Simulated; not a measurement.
Here is a calculation.

input.yaml

```yaml
crystal:
  lattice:
    - [4.01245, 0.0, 0.0]
    - [0.0, 4.01245, 0.0]
    - [0.0, 0.0, 4.01245]
  atoms:
    - { symbol: Sc, position: [0.0, 0.0, 0.0] }
    - { symbol: F, position: [0.0, 0.0, 0.5] }
    - { symbol: F, position: [0.0, 0.5, 0.0] }
    - { symbol: F, position: [0.5, 0.0, 0.0] }
hamiltonian:
  xc: lda
  pseudopotentials: { kind: paw }
  hubbard: { sites: [{ species: Sc, l: d, u_eff: 4.5 }] }
kpoints:
  mp_grid: { grid: [7, 7, 7] }
scf:
  occupations: { method: fermi_dirac, width: 0.05 }
output:
  forces: true
  stress: true
relax:
  f_tol: 0.01
  max_steps: 40
  cell: { stress_tol: 0.05 }
```

Potentials or basis: built-in PAW.

The run is started by

```bash
$ dft run input.yaml --threads 2 --pin off --max-ram 5120MiB --backend cpu --events-out ev --progress --plain --runs-dir out
```

**Question.** Estimate the relaxed volume.

**Answer.** 16.23 Å³/atom.

**Question.** Estimate the space group after relaxing (to 0.05 Å).

**Answer.** Pm-3m (No. 221).

Eigenvalues of the final occupation matrices:
```csv
site,spin,trace,eigenvalues
site 1,1,0.55,0.08 0.08 0.08 0.16 0.16
```

Caveat: odd divisions of the mesh miss points on the zone boundary, where band edges often lie, so the gap on the mesh can be too wide; the pressure holds a Pulay correction of +0.7 GPa for the finite cutoff; the PAW data sets come from PBE, with cores solved anew for the run's functional, which leaves a small shift of forces and pressure.

Time and hardware: the LDA+U cell relaxation behind this (4 atoms in its input) needed 3 s of wall time on 2 threads of AMD EPYC 7R43 (Zen 3), with a peak memory of 0.39 GiB. The host was shared, and the program was a development build.
